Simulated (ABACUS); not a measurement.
Crystal: TiS.

```xyz
2
Lattice="3.2672 0.0000 0.0000 -1.6336 2.8295 0.0000 0.0000 0.0000 3.2171" Properties=species:S:1:pos:R:3 pbc="T T T"
Ti    1.6336    0.9432    0.0000
S     0.0000    0.0000    1.6085
```

The cell comes from a database or a generator and needn't be the stable form of this composition.

```yaml
Program: ABACUS 3.10.1
Task: single point
Functional: PBE
Potentials_or_basis: PseudoDojo NC SR 0.4.1 PBE standard
Cutoff: 1361 eV
Density_cutoff: 5442 eV
Basis: DZP LCAO (the cutoffs set its grid)
k_mesh: 9 × 9 × 8
Occupations: fermi-dirac, width 0.05 eV
Spin: no spin polarisation
```

On this cell: pressure 1.4 GPa; largest force under 0.003 eV/Å; band gap on the k mesh none (metal or under the smearing width).

The same run follows on a disturbed copy (atoms moved at random, drawn with an rms of 0.05 Å):

```
CELL_PARAMETERS angstrom
3.26717 0.00000 0.00000
-1.63359 2.82945 0.00000
0.00000 0.00000 3.21706
ATOMIC_POSITIONS crystal
Ti 0.66469 0.32228 0.99974
S 0.99691 0.99249 0.49199
```

Question: What does the disturbed cell give?

Answer: The energy (extrapolated to zero smearing) moves by +1.6 meV/atom; pressure 1.5 GPa; largest force 0.233 eV/Å; band gap on the k mesh none (metal or under the smearing width).

Forces in eV/Å, atoms in the order of the input:
```
Ti  -0.095  0.100 -0.187
S    0.095 -0.100  0.187
```

Stress tensor (GPa, compression positive):
```
 1.58 -0.25  0.05
-0.25  1.05 -0.05
 0.05 -0.05  1.87
```

Caveats: the atomic orbitals were generated for these runs and aren't a published set; the basis of atomic orbitals isn't converged, which shifts pressures, moduli and gaps.

Of two timed runs behind this (PBE single point; inputs of 2 atoms), the shorter took 5.5 s of wall time and the longer 9.7 s, on 4 MPI ranks of Intel Xeon at 2.6 GHz (Ice Lake). Launch command: `OMP_NUM_THREADS=1 mpirun -np 4 abacus > log`. The hosts were shared with other jobs.
